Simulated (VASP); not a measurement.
Input of a VASP 6.6.1 run:

The input run.py:

```python
from ase.calculators.vasp import Vasp
from ase.dft.bandgap import bandgap
from ase.io import read

atoms = read('Cu2GeTe3.xyz')
calc = Vasp(
    directory='calc',
    xc='pbesol',
    pp='PBE',
    setups='minimal',
    prec='Accurate',
    encut=500,
    ediff=1e-06,
    ismear=0,
    sigma=0.1,
    lreal=False,
    lasph=True,
    nelm=60,
    algo='Normal',
    isif=2,
    lwave=False,
    lcharg=True,
    lelf=True,
    lvhar=True,
    kpts=[8, 8, 8],
    gamma=True,
    nbands=31,
)
atoms.calc = calc

print('energy (eV):', atoms.get_potential_energy())
print('free energy (eV):', atoms.get_potential_energy(force_consistent=True))
print('forces (eV/A):')
print(atoms.get_forces())
print('stress (eV/A^3, Voigt):', atoms.get_stress())
print('Fermi level (eV):', calc.get_fermi_level())
gap, top, bottom = bandgap(calc)
print('band gap (eV):', gap, 'from (spin, k, band)', top, 'to', bottom)
```

File Cu2GeTe3.xyz:

```xyz
6
Lattice="-2.1483918900 6.3225792700 2.9585206900 2.1483918900 -6.3225792700 2.9585206900 2.1483918900 6.3225792700 -2.9585206900" Properties=species:S:1:pos:R:3 pbc="T T T"
Te     0.0000000000      0.0000000000      5.8064688585
Te     0.0000000000      8.5065023460      0.0299557320
Te     0.0000000000      4.1386561940      0.0299557320
Ge     2.1483918900      0.0000000000      1.5511342916
Cu     2.1483918900      4.2003277703      1.4006079541
Cu     0.0000000000      2.1222514997      4.3591286441
```

Potentials or basis: VASP PAW PBE potentials, release 64 (Te, Ge, Cu).

Run with:

```bash
$ python run.py
```

(1) What does it give for the band gap on the k mesh?

(2) What does it give for the largest force?

(3) Estimate the pressure.

Results:

(1) none (metal or under the smearing width).

(2) 0.186 eV/Å.

(3) -1.0 GPa.

Caveat: the PAW data sets were made with another functional, which shifts forces and pressure a little.

Time and hardware: the PBEsol single point behind this (6 atoms in its input) needed 18 min (wall time) on one MPI rank of Intel Xeon Platinum 8488C (Sapphire Rapids). The host was shared, so the time is rough.
